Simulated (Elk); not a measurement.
# TiC (Fm-3m) in Elk: stress with AM05

Aim: the stress of TiC with AM05.

All numbers are computed with Elk 11.2.3 (patched build); they aren't measurements. Logs are shortened: lines on timing, memory, paths and dates and some standing lists are left out, and cuts for length are marked.

## 1. The structure

Symmetry: Fm-3m, No. 225, cubic system. Conventional cell: a = 4.331 Å, b = 4.331 Å, c = 4.331 Å, α = 90.00°, β = 90.00°, γ = 90.00°. Around Ti (site symmetry m-3m) lie 6 C at 2.17 Å. C (site symmetry m-3m) is surrounded by 6 Ti at 2.17 Å.

The cell is a database's computed one.

## 2. Stress, AM05

Input file run.py:

```python
from ase.io import read
from ase.calculators.elk import ELK, ElkProfile

atoms = read("POSCAR", format="vasp")
params = {
    'tasks': [[0], [440]],
    'xctype': 30,
    'ngridk': [9, 9, 9],
    'rgkmax': 8.0,
    'gmaxvr': 18,
    'lmaxapw': 9,
    'lmaxo': 8,
    'nrmtscf': 1.5,
    'lorbcnd': True,
    'nempty': 8,
    'epspot': 1e-06,
    'epsengy': 1e-07,
    'maxscl': 120,
    'stype': 3,
    'swidth': 0.001837466,
    'reducebf': 0.7,
}
atoms.calc = ELK(profile=ElkProfile(command="elk", sppath="./"), directory=".", **params)
print("energy (eV)", atoms.get_potential_energy())
print("Fermi level (eV)", atoms.calc.get_fermi_level())
```

Input file POSCAR:

```
TiC
1.0
    0.0000000000      2.1657188437      2.1657188437
    2.1657188437      0.0000000000      2.1657188437
    2.1657188437      2.1657188437      0.0000000000
Ti C
1 1
Direct
    0.0000000000      0.0000000000      0.0000000000
    0.5000000000      0.5000000000      0.5000000000
```

Input file Ti.in:

```
 'Ti'                                       : spsymb
 'titanium'                                 : spname
  -22.0000                                  : spzn
   87256.20317                              : spmass
  0.426401E-06    2.2300    49.1981    500    : rminsp, rmt, rmaxsp, nrmt
   9                                        : nstsp
   1   0   1   2.00000  T                   : nsp, lsp, ksp, occsp, spcore
   2   0   1   2.00000  T
   2   1   1   2.00000  T
   2   1   2   4.00000  T
   3   0   1   2.00000  F
   3   1   1   2.00000  F
   3   1   2   4.00000  F
   3   2   2   2.00000  F
   4   0   1   2.00000  F
   1                                        : apword
    0.1500   0  F                           : apwe0, apwdm, apwve
   0                                        : nlx
   5                                        : nlorb
   0   2                                    : lorbl, lorbord
    0.1500   0  F                           : lorbe0, lorbdm, lorbve
    0.1500   1  F
   1   2                                    : lorbl, lorbord
    0.1500   0  F                           : lorbe0, lorbdm, lorbve
    0.1500   1  F
   2   2                                    : lorbl, lorbord
    0.1500   0  F                           : lorbe0, lorbdm, lorbve
    0.1500   1  F
   0   2                                    : lorbl, lorbord
    0.1500   0  F                           : lorbe0, lorbdm, lorbve
   -2.2872   0  T
   1   2                                    : lorbl, lorbord
    0.1500   0  F                           : lorbe0, lorbdm, lorbve
   -1.4164   0  T
```

Input file C.in:

```
 'C'                                        : spsymb
 'carbon'                                   : spname
  -6.00000                                  : spzn
   21894.16674                              : spmass
  0.816497E-06    1.6700    39.9481    300    : rminsp, rmt, rmaxsp, nrmt
   4                                        : nstsp
   1   0   1   2.00000  T                   : nsp, lsp, ksp, occsp, spcore
   2   0   1   2.00000  F
   2   1   1   1.00000  F
   2   1   2   1.00000  F
   1                                        : apword
    0.1500   0  F                           : apwe0, apwdm, apwve
   0                                        : nlx
   3                                        : nlorb
   0   2                                    : lorbl, lorbord
    0.1500   0  F                           : lorbe0, lorbdm, lorbve
    0.1500   1  F
   1   2                                    : lorbl, lorbord
    0.1500   0  F                           : lorbe0, lorbdm, lorbve
    0.1500   1  F
   0   2                                    : lorbl, lorbord
    0.1500   0  F                           : lorbe0, lorbdm, lorbve
   -0.5012   0  T
```

Potentials or basis: APW+lo with conduction local orbitals.

The run is started by

```bash
$ OMP_NUM_THREADS=4 python run.py
```

INFO.OUT:

```text
┌─────────────────────────┐
│ Elk code version 11.2.3 │
└─────────────────────────┘

All units are atomic (Hartree, Bohr, etc.)

┌──────────────────────────────────────────┐
│ Ground-state run resuming from STATE.OUT │
└──────────────────────────────────────────┘

Lattice vectors :
   0.000000000       4.092615480       4.092615480
   4.092615480       0.000000000       4.092615480
   4.092615480       4.092615480       0.000000000

Reciprocal lattice vectors :
 -0.7676246813      0.7676246813      0.7676246813
  0.7676246813     -0.7676246813      0.7676246813
  0.7676246813      0.7676246813     -0.7676246813

Unit cell volume      :    137.0985380
Brillouin zone volume :    1.809284162

Muffin-tin inner radius fraction :   0.1000000000E-01

Nuclei treated as point charges

Species : 1 (Ti)
 parameters loaded from : Ti.in
 name : titanium
 nuclear charge    :   -22.00000000
 electronic charge :    22.00000000
 atomic mass :    87256.20317
 muffin-tin radius :    2.230000000
 number of radial points in muffin-tin :    749
 inner part over the whole radius :   0.9996201889E-02
 number on inner part of muffin-tin    :    532
 approximate nuclear radius :   0.6805665174E-04
 number of mesh points to nuclear radius :    259
 atomic positions (lattice), magnetic fields (Cartesian) :
  1 :   0.00000000  0.00000000  0.00000000    0.00000000  0.00000000  0.00000000

Species : 2 (C)
 parameters loaded from : C.in
 name : carbon
 nuclear charge    :   -6.000000000
 electronic charge :    6.000000000
 atomic mass :    21894.16674
 muffin-tin radius :    1.670000000
 number of radial points in muffin-tin :    449
 inner part over the whole radius :   0.9712655337E-02
 number on inner part of muffin-tin    :    310
 approximate nuclear radius :   0.4747601631E-04
 number of mesh points to nuclear radius :    135
 atomic positions (lattice), magnetic fields (Cartesian) :
  1 :   0.50000000  0.50000000  0.50000000    0.00000000  0.00000000  0.00000000

Total number of atoms per unit cell :    2
Total muffin-tin volume :    65.96100502
 ratio of muffin-tin to unit cell volume :   0.4811211409

Spin treatment :
 spin-unpolarised

Number of Bravais lattice symmetries :   48
Number of crystal symmetries         :   48
Crystal has inversion symmetry
Real symmetric eigensolver will be used

k-point grid :      9     9     9
k-point offset :    0.000000000       0.000000000       0.000000000
k-point set is reduced with full crystal symmetry group
Total number of k-points :       35

Muffin-tin radius times maximum |G+k| :    8.000000000
 using average radius
Maximum |G+k| for APW functions       :    4.102564103
Maximum (1/2)|G+k|²                   :    8.415516108
Maximum |G| for potential and density :    18.00000000
Constant for pseudocharge density :   10
 order of it for each species :   17  17
 order of it for pair densities of each species (exact exchange by exxq0 0: 19) :   16   9
Radial integration step length :    1

G-vector grid sizes :     35    35    35
Number of G-vectors :    13539

Maximum angular momentum used for
 APW functions            :    9
 outer part of muffin-tin :    8
 inner part of muffin-tin :    2

Total nuclear charge    :   -28.00000000
Total core charge       :    12.00000000
Total valence charge    :    16.00000000
Total excess charge     :    0.000000000
Total electronic charge :    28.00000000

Effective Wigner radius, rₛ :    1.053405046

Number of empty states         :     16
Total number of valence states :     25
Total number of core states    :     12

Conduction state local-orbitals added automatically
Third-order local-orbitals added for an l without core states : F
Total number of local-orbitals :    180

Exchange-correlation functional :     30     0     0
 Armiento-Mattsson functional, Phys. Rev. B 72, 85108 (2005)
 gradient requirement :    1
 generalised gradient approximation (GGA)

Smearing type :    3
 Fermi-Dirac
Smearing width :   0.1837466000E-02
Effective electronic temperature (K) :    580.2258717

Mixing type :    3
 Broyden mixing, J. Phys. A: Math. Gen. 17, L317 (1984)

Potential read in from STATE.OUT

┌──────────────────────────────┐
│ Self-consistent loop started │
└──────────────────────────────┘

┌─────────────────┐
│ Loop number : 1 │
└─────────────────┘

Energies :
 Fermi                       :     0.37893333534078
 sum of occupied eigenvalues :     -513.22717903046
 electron kinetic            :      897.52250140997
 core electron kinetic       :      822.53900269519
 Coulomb                     :     -1741.9553000489
 Coulomb potential           :     -1350.6768662981
 nuclear-nuclear             :     -163.20967442814
 electron-nuclear            :     -1811.6450828441
 Madelung                    :     -1066.6168668999
 xc potential                :     -60.072814142290
 exchange                    :     -43.605552222142
 correlation                 :     -2.0177663233072
 electron entropic           :    -0.98010521793212E-04
 total energy                :     -890.05621519494

Density of states at Fermi energy :    8.868390368
 (states/Hartree/unit cell)

Estimated indirect band gap :   0.5163584025E-02
 from k-point 24 to k-point 6
Estimated direct band gap   :   0.3523456093E-01
 at k-point 25

Charges :
 core                        :    12.00000000
 valence                     :    16.00000000
 interstitial                :    2.962403235
 muffin-tins (core leakage)
  species : 1 (Ti)
   atom 1                    :    20.14691230     ( -0.7398997770E-06)
  species : 2 (C)
   atom 1                    :    4.890684467     (  0.1148337366E-04)
 total in muffin-tins        :    25.03759676
 total calculated charge     :    27.99994262
 total charge                :    28.00000000
 error                       :   0.5738454679E-04

┌─────────────────┐
│ Loop number : 2 │
└─────────────────┘

Energies :
 Fermi                       :     0.37893764112931
 sum of occupied eigenvalues :     -513.22676378600
 electron kinetic            :      897.52238374277
 core electron kinetic       :      822.53927043210
 Coulomb                     :     -1741.9548110559
 Coulomb potential           :     -1350.6772911252
 nuclear-nuclear             :     -163.20967442814
 electron-nuclear            :     -1811.6436654143
 Madelung                    :     -1066.6161654933
 xc potential                :     -60.071856403598
 exchange                    :     -43.605508212671
 correlation                 :     -2.0177649750105
 electron entropic           :    -0.97985540527625E-04
 total energy                :     -890.05579848635

Density of states at Fermi energy :    8.865227738
 (states/Hartree/unit cell)

Estimated indirect band gap :   0.5168977741E-02
 from k-point 24 to k-point 6
Estimated direct band gap   :   0.3523564952E-01
 at k-point 25

Charges :
 core                        :    12.00000000
 valence                     :    16.00000000
 interstitial                :    2.962436344
 muffin-tins (core leakage)
  species : 1 (Ti)
   atom 1                    :    20.14681228     ( -0.7399008144E-06)
  species : 2 (C)
   atom 1                    :    4.890751379     (  0.1148338906E-04)
 total in muffin-tins        :    25.03756366
 total calculated charge     :    27.99994261
 total charge                :    28.00000000
 error                       :   0.5738730066E-04

RMS change in Kohn-Sham potential (target) :   0.3735549735E-02 (  0.1000000000E-05)
Absolute change in total energy (target)   :   0.4167085974E-03 (  0.1000000000E-06)

[... 15 loops left out; their totals and residuals stand in TOTENERGY.OUT and RMSDVS.OUT ...]

┌──────────────────┐
│ Loop number : 18 │
└──────────────────┘

Energies :
 Fermi                       :     0.37933400799734
 sum of occupied eigenvalues :     -513.20726671774
 electron kinetic            :      897.50552314436
 core electron kinetic       :      822.53885320182
 Coulomb                     :     -1741.9401756654
 Coulomb potential           :     -1350.6895462201
 nuclear-nuclear             :     -163.20967442814
 electron-nuclear            :     -1811.6018079240
 Madelung                    :     -1066.5954025554
 xc potential                :     -60.023243641988
 exchange                    :     -43.603963405064
 correlation                 :     -2.0177241302975
 electron entropic           :    -0.97335346739566E-04
 total energy                :     -890.05643739176

Density of states at Fermi energy :    8.782432710
 (states/Hartree/unit cell)

Estimated indirect band gap :   0.5320806894E-02
 from k-point 24 to k-point 6
Estimated direct band gap   :   0.3526279995E-01
 at k-point 25

Charges :
 core                        :    12.00000000
 valence                     :    16.00000000
 interstitial                :    2.964332048
 muffin-tins (core leakage)
  species : 1 (Ti)
   atom 1                    :    20.14407549     ( -0.7398991908E-06)
  species : 2 (C)
   atom 1                    :    4.891592458     (  0.1148610138E-04)
 total in muffin-tins        :    25.03566795
 total calculated charge     :    27.99994262
 total charge                :    28.00000000
 error                       :   0.5737696765E-04

RMS change in Kohn-Sham potential (target) :   0.6315729508E-08 (  0.1000000000E-05)
Absolute change in total energy (target)   :   0.6884033610E-07 (  0.1000000000E-06)

Convergence targets achieved

┌──────────────────┐
│ Loop number : 19 │
└──────────────────┘

Energies :
 Fermi                       :     0.37933400730934
 sum of occupied eigenvalues :     -513.20726674639
 electron kinetic            :      897.50552313421
 core electron kinetic       :      822.53885319445
 Coulomb                     :     -1741.9401756777
 Coulomb potential           :     -1350.6895462023
 nuclear-nuclear             :     -163.20967442814
 electron-nuclear            :     -1811.6018079663
 Madelung                    :     -1066.5954025766
 xc potential                :     -60.023243678253
 exchange                    :     -43.603963406319
 correlation                 :     -2.0177241303375
 electron entropic           :    -0.97335348226085E-04
 total energy                :     -890.05643741553

Density of states at Fermi energy :    8.782432894
 (states/Hartree/unit cell)

Estimated indirect band gap :   0.5320806617E-02
 from k-point 24 to k-point 6
Estimated direct band gap   :   0.3526279987E-01
 at k-point 25

Charges :
 core                        :    12.00000000
 valence                     :    16.00000000
 interstitial                :    2.964332046
 muffin-tins (core leakage)
  species : 1 (Ti)
   atom 1                    :    20.14407550     ( -0.7398995656E-06)
  species : 2 (C)
   atom 1                    :    4.891592456     (  0.1148610219E-04)
 total in muffin-tins        :    25.03566795
 total calculated charge     :    27.99994262
 total charge                :    28.00000000
 error                       :   0.5737696780E-04

┌──────────────────────────────┐
│ Self-consistent loop stopped │
└──────────────────────────────┘

Wrote STATE.OUT
```

Run time: 58 s. Hardware: 4 threads of Arm Neoverse V1, shared host; peak memory 0.13 GiB.

What came out:

```yaml
Free_energy: -24219.6695 eV
Band_gap_on_the_k_mesh: none (metal or under the smearing width)
Density_of_states_at_the_Fermi_level: 0.32 states/eV per cell
```
